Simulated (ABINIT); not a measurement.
Crystal: NiRh.

```
CELL_PARAMETERS angstrom
1.31413 0.75871 4.11171
-1.31413 0.75871 4.11171
0.00000 -1.51742 4.11171
ATOMIC_POSITIONS crystal
Rh 0.50000 0.50000 0.50000
Ni 0.00000 0.00000 0.00000
```

The cell comes from a database or a generator and needn't be the stable form of this composition.

Base run:

```yaml
Program: ABINIT 10.8.3 (patched build)
Functional: PBEsol
Potentials_or_basis: PseudoDojo NC SR PBEsol v0.4 stringent
Cutoff: 1415 eV
k_mesh: 12 × 12 × 12
Occupations: fermi-dirac, width 0.2 eV
Spin: collinear spin, ferromagnetic start
Starting_moments: "[0.6, 1.0] μB"
```

Its results: band gap on the k mesh none (metal or under the smearing width); pressure -1.4 GPa; net moment 0.00 μB per cell.

The run is repeated on the same cell with these changes: k mesh from 12 × 12 × 12 to 9 × 9 × 9; occupations from fermi-dirac, width 0.2 eV to fermi-dirac, width 0.05 eV. What comes out?

Band gap on the k mesh none (metal or under the smearing width); pressure -3.3 GPa; net moment 0.00 μB per cell.

Caveats: small starting moments can end in a higher magnetic state in this program.

Not every run made on this cell is shown here.

Timing: of two timed runs behind this (inputs of 2 atoms), the shorter took 5.9 min of wall time and the longer 22 min, on 4 MPI ranks of Intel Xeon Platinum 8559C (Emerald Rapids). For example: PBEsol single point, 5.9 min. The hosts were shared with other jobs.
